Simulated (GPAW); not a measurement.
The system is AlCu3.

```xyz
4
Lattice="0.0000 2.8880 2.8880 2.8880 0.0000 2.8880 2.8880 2.8880 0.0000" Properties=species:S:1:pos:R:3 pbc="T T T"
Cu    4.3320    4.3320    4.3320
Cu    1.4440    1.4440    1.4440
Cu    2.8880    2.8880    2.8880
Al    0.0000    0.0000    0.0000
```

The cell comes from a database or a generator and needn't be the stable form of this composition.

```yaml
Program: GPAW 26.7.0
Task: relaxation of cell and atoms
Functional: PBEsol
Dispersion: D3(BJ)+ATM
Potentials_or_basis: PAW data sets generated in the run's folder for this functional
Cutoff: 600 eV
Basis: pw
k_mesh: 8 × 8 × 8
Occupations: fermi-dirac, width 0.05 eV
Spin: no spin polarisation
```

At the start: pressure -4.3 GPa; volume 12.04 Å³/atom.

Where does the relaxation end?

Over 3 steps the energy falls by 4.1 meV/atom and the volume is 11.71 Å³/atom (-2.8 %); space group Fm-3m (No. 225, to 0.05 Å).

The path:
| step | energy change (eV) | largest force (eV/Å) | pressure (GPa) | volume (Å³) |
| --- | --- | --- | --- | --- |
| 1 | 0.0000 | 0.0000 | -4.26 | 48.18 |
| 2 | -0.0040 | 0.0000 | -3.76 | 48.01 |
| 3 | -0.0165 | 0.0000 | 0.15 | 46.83 |

Final structure:
```yaml
crystal:
  lattice:
    - [0.00000, 2.86079, 2.86079]
    - [2.86079, 0.00000, 2.86079]
    - [2.86079, 2.86079, 0.00000]
  atoms:
    - { symbol: Cu, position: [0.75000, 0.75000, 0.75000] }
    - { symbol: Cu, position: [0.25000, 0.25000, 0.25000] }
    - { symbol: Cu, position: [0.50000, 0.50000, 0.50000] }
    - { symbol: Al, position: [0.00000, 0.00000, 0.00000] }
```

Caveat: with this Cu data set, volumes or pressures lay over 1.5 % or 2 GPa off other programs in two to four cells of ten; the real-space grid changes only in steps as the cell moves; pairwise dispersion overbinds metals, which lowers pressure and volume.

Cost: the GPAW run behind this (4 atoms in its input) took 3.4 min on one thread of Arm Neoverse N1. The host was shared with other jobs, which can slow a run.
